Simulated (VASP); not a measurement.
The system is MgTe2.

```xyz
12
Lattice="7.0250 0.0000 0.0000 0.0000 7.0250 0.0000 0.0000 0.0000 7.0250" Properties=species:S:1:pos:R:3 pbc="T T T"
Mg    0.0000    0.0000    0.0000
Mg    3.5125    0.0000    3.5125
Mg    3.5125    3.5125    0.0000
Mg    0.0000    3.5125    3.5125
Te    2.7327    2.7327    2.7327
Te    0.7798    4.2923    6.2452
Te    6.2452    0.7798    4.2923
Te    4.2923    6.2452    0.7798
Te    4.2923    4.2923    4.2923
Te    6.2452    2.7327    0.7798
Te    0.7798    6.2452    2.7327
Te    2.7327    0.7798    6.2452
```

```yaml
Program: VASP 6.6.1
Task: relaxation of cell and atoms
Functional: PBE
Potentials_or_basis: VASP PAW PBE potentials, release 64 (Mg, Te)
Cutoff: 520 eV
k_mesh: 4 × 4 × 4
Occupations: gaussian, width 0.1 eV
Spin: no spin polarisation
```

At the start: pressure 2.2 GPa; volume 28.89 Å³/atom.

Question: How do energy, volume and symmetry change on relaxing?

Answer: Over 5 steps the energy falls by 13.1 meV/atom and the volume is 29.89 Å³/atom (+3.5 %); space group Pa-3 (No. 205, to 0.05 Å).

The path:
```tsv
step	energy change (eV)	largest force (eV/Å)	pressure (GPa)	volume (Å³)
1	0.0000	0.6985	2.23	346.69
2	-0.1244	0.1676	-1.06	367.30
3	-0.1544	0.0617	-0.13	360.65
4	-0.1562	0.0332	-0.06	359.59
5	-0.1568	0.0092	0.01	358.69
```

Final structure:
```xyz
12
Lattice="7.1051 0.0000 0.0000 0.0000 7.1051 0.0000 0.0000 0.0000 7.1051" Properties=species:S:1:pos:R:3 pbc="T T T"
Mg    0.0000    0.0000    0.0000
Mg    3.5526    0.0000    3.5526
Mg    3.5526    3.5526    0.0000
Mg    0.0000    3.5526    3.5526
Te    2.7472    2.7472    2.7472
Te    0.8053    4.3579    6.2998
Te    6.2998    0.8053    4.3579
Te    4.3579    6.2998    0.8053
Te    4.3579    4.3579    4.3579
Te    6.2998    2.7472    0.8053
Te    0.8053    6.2998    2.7472
Te    2.7472    0.8053    6.2998
```

Run time: the PBE cell relaxation behind this (12 atoms in its input) needed 2.4 min (wall time) on 4 MPI ranks of Intel Xeon Platinum 8488C (Sapphire Rapids). The command was `mpirun -np 4 vasp_std > vasp.out`. The host was shared with other jobs.
